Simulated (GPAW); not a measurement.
Crystal: TiNi.

```xyz
2
Lattice="2.9881 0.0000 0.0000 0.0000 2.9881 0.0000 0.0000 0.0000 2.9881" Properties=species:S:1:pos:R:3 pbc="T T T"
Ni    0.0000    0.0000    0.0000
Ti    1.4940    1.4940    1.4940
```

The cell comes from a database or a generator and needn't be the stable form of this composition.

Base run:

| Quantity | Value |
| --- | --- |
| Program | GPAW 26.7.0 |
| Functional | PBE |
| Potentials or basis | GPAW PAW data sets (gpaw-data 1.2.1) |
| Cutoff | 600 eV |
| Basis | pw |
| k mesh | 9 × 9 × 9 |
| Occupations | fermi-dirac, width 0.05 eV |
| Spin | collinear spin, ferromagnetic start |
| Starting moments | [1.0, 1.0] μB |

Its results: band gap on the k mesh none (metal or under the smearing width); pressure 4.0 GPa; net moment 0.00 μB per cell.

Problem. After a change of settings the same cell gave: band gap on the k mesh none (metal or under the smearing width); pressure 3.1 GPa; net moment 0.00 μB per cell. Which change was it?
A. potentials or basis from GPAW PAW data sets (gpaw-data 1.2.1) to SG15 ONCV 1.2; cutoff from 600 eV to 1100 eV; valence electrons from 28 to 30
B. potentials or basis from GPAW PAW data sets (gpaw-data 1.2.1) to PAW data sets generated in the run's folder for this functional
C. potentials or basis from GPAW PAW data sets (gpaw-data 1.2.1) to JTH PAW 2.0, PBE; valence electrons from 28 to 30
D. potentials or basis from GPAW PAW data sets (gpaw-data 1.2.1) to GPAW PAW data sets (gpaw-data 1.2.1), other valence; valence electrons from 28 to 22

Solution. C.

Caveats: the stock nickel data set gives pressures a few GPa off other programs (some runs); the program truncates these outside data sets (some runs).

Wall time of the runs with 2 atoms in the input: PBE+U single point, 61 s; PBE single point (6 runs), 59 s to 2.3 min each. They ran on one thread of Arm Neoverse V1. Each time covers all that its run computed. The hosts were shared, so the times are rough.
